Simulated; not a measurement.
Crystal: EuMg2Sb2.

```
CELL_PARAMETERS angstrom
4.69500 0.00000 0.00000
-2.34750 4.06599 0.00000
0.00000 0.00000 7.72400
ATOMIC_POSITIONS crystal
Eu 0.00000 0.00000 0.00000
Sb 0.33333 0.66667 0.25290
Sb 0.66667 0.33333 0.74710
Mg 0.66667 0.33333 0.36920
Mg 0.33333 0.66667 0.63080
```

Base run:

| Item | Value |
| --- | --- |
| Program | unnamed code |
| Functional | PBEsol |
| Potentials or basis | built-in PAW |
| Cutoff | 420 eV |
| Density cutoff | 1680 eV |
| k mesh | 7 × 7 × 4 |
| Occupations | fermi-dirac, width 0.05 eV |
| Spin | collinear spin, ferromagnetic start |
| Starting moments | [7.0, 0.0, 0.0, 0.0, 0.0] μB |

Its results: band gap on the k mesh none (metal or under the smearing width); pressure -1.3 GPa; net moment 7.00 μB per cell; site moments Eu +6.85; Sb -0.02; Mg -0.00 μB; largest force 0.191 eV/Å.

The run is repeated on the same cell with these changes: functional from PBEsol to LDA. What comes out?

Band gap on the k mesh none (metal or under the smearing width); pressure -2.8 GPa; net moment 7.00 μB per cell; site moments Eu +6.85; Sb -0.02; Mg -0.00 μB; largest force 0.150 eV/Å.

LDA binds more tightly than PBEsol, so the same cell stands under less pressure.

Caveats: spin-orbit coupling is left out, which moves the levels of the heavy elements; a cell with one magnetic atom can't hold antiferromagnetic order, which such compounds often take; without U or exact exchange the f levels are misplaced, which can close gaps and shift moments and volumes; the PAW data sets come from PBE, with cores solved anew for the run's functional, which leaves a small shift of forces and pressure; the density of states is complete only up to the lowest level of the last band computed (some runs).

Not every run made on this cell is shown here.

Timing: of two timed runs behind this (inputs of 5 atoms), the shorter took 41 s of wall time and the longer 52 s, on 2 threads of Arm Neoverse V1 or Arm Neoverse V2. Of these: PBEsol band structure, 52 s. Launch command: `dft run input.yaml --threads 2 --pin off --max-ram 5632MiB --backend cpu --events-out ev --progress --plain --runs-dir out`. The hosts were shared, so the times are rough. The program was a development build.
